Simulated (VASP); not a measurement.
Here is a VASP 6.6.1 calculation.

Contents of POSCAR:

```
GaAs
1.0
    3.9935904400      0.0000000000      0.0000000000
   -1.9967952200      3.4585507800      0.0000000000
    0.0000000000      0.0000000000      6.5861091900
Ga As
2 2
Direct
    0.3333333300      0.6666666700      0.9999841000
    0.6666666700      0.3333333300      0.4999841000
    0.3333333300      0.6666666700      0.3740159000
    0.6666666700      0.3333333300      0.8740159000
```

The input INCAR.step1:

```
SYSTEM = GaAs
PREC     = Accurate       ! precision mode
ENCUT    = 600            ! plane-wave cutoff, eV
EDIFF    = 1E-8           ! SCF threshold, eV
ISMEAR   = 0              ! smearing method
SIGMA    = 0.02           ! smearing width, eV
LREAL    = .False.        ! projectors in reciprocal space
LASPH    = .True.         ! aspherical terms in the spheres
NELM     = 60             ! most SCF steps
ALGO     = Normal         ! electronic algorithm
ISIF     = 3              ! what is computed and relaxed
LWAVE    = .False.        ! write WAVECAR
LCHARG   = .False.        ! write CHGCAR
METAGGA  = R2SCAN         ! meta-GGA
LMIXTAU  = .True.       
IBRION   = 2              ! ionic algorithm
NSW      = 40             ! ionic steps
EDIFFG   = -0.002         ! ionic threshold
```

File INCAR.step2:

```
SYSTEM = GaAs
PREC     = Accurate       ! precision mode
ENCUT    = 600            ! plane-wave cutoff, eV
EDIFF    = 1E-8           ! SCF threshold, eV
ISMEAR   = 0              ! smearing method
SIGMA    = 0.02           ! smearing width, eV
LREAL    = .False.        ! projectors in reciprocal space
LASPH    = .True.         ! aspherical terms in the spheres
NELM     = 60             ! most SCF steps
ALGO     = Normal         ! electronic algorithm
ISIF     = 2              ! what is computed and relaxed
LWAVE    = .False.        ! write WAVECAR
LCHARG   = .False.        ! write CHGCAR
METAGGA  = R2SCAN         ! meta-GGA
LMIXTAU  = .True.       
IBRION   = 6              ! ionic algorithm
NFREE    = 2            
POTIM    = 0.015          ! step
NSW      = 1              ! ionic steps
```

Contents of KPOINTS:

```
Automatic mesh
0
Gamma
  9 9 5
  0 0 0
```

Potentials or basis: VASP PAW PBE potentials, release 64 (Ga_d, As).

The run is started by

```bash
$ cat potpaw_PBE.64/Ga_d/POTCAR potpaw_PBE.64/As/POTCAR > POTCAR
$ cp INCAR.step1 INCAR
$ mpirun -np 1 vasp_std > vasp.out
$ cp CONTCAR POSCAR
$ cp INCAR.step2 INCAR
$ mpirun -np 1 vasp_std > vasp.out
```

**Question.** What does it give for the highest phonon frequency at Γ, LO-TO splitting left out?

**Answer.** 264 cm⁻¹.

**Question.** What does it give for the relaxed volume?

**Answer.** 22.77 Å³/atom.

Final structure:
```xyz
4
Lattice="3.9946 0.0000 0.0000 -1.9973 3.4594 0.0000 0.0000 0.0000 6.5898" Properties=species:S:1:pos:R:3 pbc="T T T"
Ga    0.0000    2.3063    0.0007
Ga    1.9973    1.1531    3.2956
As    0.0000    2.3063    2.4639
As    1.9973    1.1531    5.7588
```

Caveat: the PAW data sets were made with another functional, which shifts forces and pressure a little.

Cost: the r2SCAN phonon run behind this needed 75 min on one MPI rank of Intel Xeon Platinum 8488C (Sapphire Rapids). The host was shared with other jobs, which can slow a run.
